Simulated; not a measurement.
# LaNi₂P₂: levels along high-symmetry lines

```yaml
crystal:
  lattice:
    - [-2.00350, 2.00350, 4.81600]
    - [2.00350, -2.00350, 4.81600]
    - [2.00350, 2.00350, -4.81600]
  atoms:
    - { symbol: La, position: [0.00000, 0.00000, 0.00000] }
    - { symbol: Ni, position: [0.75000, 0.25000, 0.50000] }
    - { symbol: Ni, position: [0.25000, 0.75000, 0.50000] }
    - { symbol: P, position: [0.37600, 0.37600, 0.00000] }
    - { symbol: P, position: [0.62400, 0.62400, 0.00000] }
```

Atom numbers follow the list: La1, Ni2, Ni3, P4, P5.

Conventional cell: a = 4.007 Å, b = 4.007 Å, c = 9.632 Å, α = 90.00°, β = 90.00°, γ = 90.00°. La (atom 1) is surrounded by 8 P at 3.07 Å and 8 Ni at 3.13 Å. Ni (atom 2) is surrounded by 4 P at 2.34 Å. P (atom 4) is surrounded by 4 Ni at 2.34 Å and 1 P at 2.39 Å.

The cell is COD entry 1538578, as deposited and not checked against the literature; nothing was relaxed.

No spin–orbit coupling, which matters for the heavy atoms here.

Theory: DFT, PBE, all-electron LAPW, scalar-relativistic.

The runs use a Γ-centred 8×8×10 k mesh, Fermi–Dirac smearing of 0.05 eV, basis error target 1 meV/atom, spin-polarised from start moments Ni2 1.5, Ni3 1.5 μB (the moments died away, and the run ended non-magnetic); this mesh doesn't keep the crystal's whole symmetry, which leaves small spurious terms.

Points in fractions of the reciprocal vectors of this cell: Γ (0, 0, 0), X (0, 0, 0.5), P (0.25, 0.25, 0.25), N (0, 0.5, 0), M (0.5, 0.5, -0.5), S (0.293, 0.707, -0.293), S0 (-0.293, 0.293, 0.293). The path joins them by straight lines in the order Γ–X–P–N–Γ–M–S–S0–Γ; legs that retrace an earlier one aren't tabulated. Energies are in eV from the Fermi level.

(1) List the levels at X between -20 and 3 eV.

(2) List the levels at P between -20 and 3 eV.

(3) List the levels at Γ between -20 and 3 eV.

(4) What is the band gap?

Results:

(1) -16.38, -16.33, -15.95, -12.37, -9.93, -6.24, -5.54, -5.13, -3.66, -3.57, -2.76, -2.35, -2.33, -2.09, -1.77, -1.67, -1.66, -1.29, -0.64, -0.58, 0.64, 2.07, 2.50, 2.65, 2.66, 2.81, 2.87.

(2) -16.36 (×2), -15.95, -12.36, -9.97, -5.93 (×2), -4.96, -3.58 (×2), -2.94, -2.35 (×2), -2.07, -1.67, -1.66, -1.52 (×2), -0.61 (×2), 0.37, 2.32 (×2), 2.65 (×2), 2.78, 2.87, 3.00.

(3) -16.11, -15.85 (×2), -13.20, -9.65, -7.17, -4.00 (×2), -3.56 (×2), -2.95, -2.63, -1.97, -1.90, -1.55 (×2), -1.44, -1.12, -0.76, -0.02 (×2), 1.79, 2.61, 2.76, 2.86 (×2), 2.95.

(4) none: bands cross the Fermi level, a metal.

The run behind this (5 atoms in its input) took 6.5 min on 2 threads (processor not recorded). The program was a development build.
